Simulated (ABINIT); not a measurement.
**LiMnAs: single point with LDA**

LiMnAs:

```
As Mn Li
1.0
     4.26300    0.00000    0.00000
     0.00000    4.26300    0.00000
     0.00000    0.00000    6.17900
As Mn Li
2 2 2
Direct
  0.50000 0.00000 0.24200
  0.00000 0.50000 0.75800
  0.50000 0.50000 0.00000
  0.00000 0.00000 0.00000
  0.50000 0.50000 0.50000
  0.00000 0.00000 0.50000
```

* Program: ABINIT 10.8.3 (patched build)
* Task: single point
* Functional: LDA
* Potentials or basis: JTH PAW LDA v2.0
* Cutoff: 463 eV
* k mesh: 2 × 2 × 2
* Occupations: fermi-dirac, width 0.05 eV
* Spin: collinear spin, ferromagnetic start
* Starting moments: [0.0, 0.0, 4.0, 4.0, 0.0, 0.0] μB
* Fine-grid cutoff: 925.187 eV

```json
{
  "Largest force": "1.186 eV/Å",
  "Band gap on the k mesh": "none (metal or under the smearing width)",
  "Net moment": "7.38 μB per cell",
  "Site moments": "As -0.05; Mn +3.38; Li +0.01 μB",
  "Valence electrons inside the program's atomic spheres": "As 12.69; Mn 13.09; Li 2.07"
}
```

Forces on the atoms (eV/Å):
```
As   0.000  0.000 -1.186
As   0.000  0.000  1.186
Mn   0.000  0.000  0.000
Mn   0.000  0.000  0.000
Li   0.000  0.000  0.000
Li   0.000  0.000  0.000
```

Levels at points of the mesh, in eV from the Fermi level:
Spin up:
```csv
k point,band 36,band 37,band 38,band 39,band 40,band 41
"(0.00, 0.00, 0.00)",0.22,0.98,0.98,1.04,2.06,3.08
"(0.50, 0.00, 0.00)",-1.01,-0.02,-0.02,3.07,3.07,4.77
"(0.50, 0.50, 0.00)",-1.81,-1.02,-1.02,1.67,1.67,3.24
"(0.00, 0.00, 0.50)",-0.56,-0.06,-0.06,2.52,2.68,2.91
"(0.50, 0.00, 0.50)",-0.01,0.13,0.13,2.24,2.24,4.13
"(0.50, 0.50, 0.50)",-2.01,-0.91,-0.91,3.83,3.83,4.75
```
Spin down:
```csv
k point,band 27,band 28,band 29,band 30,band 31,band 32
"(0.00, 0.00, 0.00)",-2.37,-2.37,-0.73,0.32,0.52,0.70
"(0.50, 0.00, 0.00)",-2.35,-2.35,0.18,0.18,0.24,0.24
"(0.50, 0.50, 0.00)",-2.71,-2.71,-0.74,-0.74,-0.39,-0.39
"(0.00, 0.00, 0.50)",-2.11,-2.11,-0.73,0.13,0.24,0.99
"(0.50, 0.00, 0.50)",-2.35,-2.35,0.14,0.14,0.28,0.28
"(0.50, 0.50, 0.50)",-3.02,-3.02,-0.38,-0.38,-0.29,-0.29
```

It took 67 s on 1 thread of Arm Neoverse V1, on a shared host, peak memory 0.13 GiB.

Caveat: the k mesh is coarse (spacing up to 0.74 Å⁻¹), so the values aren't converged; only a ferromagnetic start was run, and an antiferromagnetic order may lie lower in energy; forces of over 1 eV/Å show positions far from the minimum, so gaps and moduli don't describe the material at rest.
